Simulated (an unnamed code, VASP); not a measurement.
**BaO: VASP beside the unnamed code**

```
CELL_PARAMETERS angstrom
3.86888 0.00000 0.00000
-1.93444 3.35055 0.00000
0.00000 0.00000 6.74176
ATOMIC_POSITIONS crystal
Ba 0.66667 0.33333 0.75000
Ba 0.33333 0.66667 0.25000
O 0.00000 0.00000 0.00000
O 0.00000 0.00000 0.50000
```

Change from the starting cell: volume scaled by 1.04.

Alike in both runs: task single point; functional PBE; k mesh 8 × 8 × 4; occupations fermi-dirac, width 0.05 eV; no spin polarisation.

|  | VASP | unnamed code |
| --- | --- | --- |
| version | VASP 6.6.1 | unnamed code |
| potentials or method | VASP PAW PBE potentials, release 64 (Ba_sv, O) | unnamed-code PAW |
| plane-wave cutoff (eV) | 520 | 420 |
| valence electrons in the cell | 32 | 32 |

The unnamed code gave:

- gap on the k mesh at the Fermi level (eV): 2.49
- least direct gap on the mesh (eV): 2.57
- pressure (GPa): -2.7
- largest component of the traceless stress (GPa): 0.25

Task: Which values does VASP return?

Result: gap on the k mesh at the Fermi level (eV): 2.37; least direct gap on the mesh (eV): 2.47; pressure (GPa): -1.3; largest component of the traceless stress (GPa): 0.30.

With one functional, cell and mesh, what is left measures potentials, basis and numerics.

Caveats: spin-orbit coupling is left out, which moves the levels of the heavy elements. A k mesh can miss the band edges.

Cost of the runs:

|  | VASP | unnamed code |
| --- | --- | --- |
| wall time | not given | 2.7 s |
| run on | 1 core | 2 threads |
| processor | AMD EPYC 7R43 (Zen 3) | Intel Xeon at 2.7 GHz |
| launch command | `mpirun -np 1 vasp_std > vasp.out` | `dft run input.yaml --threads 2 --pin off --max-ram 5120MiB --backend cpu --events-out ev --progress --plain --runs-dir out` |

Each run was timed once on a host shared with other jobs, which can slow it. A time includes anything else that the run computed. The unnamed code was a development build. These times show the scale of the cost.
